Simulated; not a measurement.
Crystal: MoN2.

```
CELL_PARAMETERS angstrom
5.36471 -1.86900 0.00000
5.36471 1.86900 0.00000
-1.58576 0.00000 3.87321
ATOMIC_POSITIONS crystal
Mo 0.61685 0.61685 0.30784
Mo 0.38315 0.38315 0.69216
N 0.58500 0.58500 0.84491
N 0.41501 0.41501 0.15509
N 0.83340 0.83340 0.55653
N 0.16659 0.16659 0.44347
```

The cell comes from a database or a generator and needn't be the stable form of this composition.

```yaml
Program: an electronic-structure code
Task: single point
Functional: PBE
Potentials_or_basis: built-in PAW
Cutoff: "420 eV (not typed: the program's choice for these potentials)"
k_mesh: 8 × 8 × 7
Occupations: fermi-dirac, width 0.05 eV
Spin: no spin polarisation
```

On this cell: pressure -4.0 GPa; largest force 0.419 eV/Å; band gap on the k mesh none (metal or under the smearing width).

The same run follows on a disturbed copy (atoms moved at random, drawn with an rms of 0.05 Å):

```xyz
6
Lattice="5.3647 -1.8690 0.0000 5.3647 1.8690 0.0000 -1.5858 0.0000 3.8732" Properties=species:S:1:pos:R:3 pbc="T T T"
Mo    6.1412    0.0043    1.2130
Mo    3.0095    0.0289    2.6728
N     4.9213    0.0361    3.2703
N     4.2029    0.0086    0.6530
N     8.0410    0.0141    2.1343
N     1.0882    0.0294    1.7845
```

Task: What changes?

Result: The energy (extrapolated to zero smearing) moves by +14.2 meV/atom; pressure -5.7 GPa; largest force 1.208 eV/Å; band gap on the k mesh none (metal or under the smearing width).

Forces in eV/Å, atoms in the order of the input:
```
Mo  -0.310 -0.010 -0.649
Mo  -0.211  0.035  0.903
N   -0.202 -0.069  0.758
N    0.616  0.042 -1.038
N    0.255  0.135  0.541
N   -0.148 -0.133 -0.514
```

Stress tensor (GPa, compression positive):
```
-2.84  0.34  1.15
 0.34 -4.45  0.55
 1.15  0.55 -9.70
```

Time and hardware: of two timed runs behind this (PBE single point; inputs of 6 atoms), the shorter took 7.5 s of wall time and the longer 34 s, on 2 threads of Arm Neoverse V1. Launch command: `dft run input.yaml --threads 2 --pin off --max-ram 5120MiB --backend cpu --events-out ev --progress --plain --runs-dir out`. The hosts were shared, so the times are rough. The program was a development build.
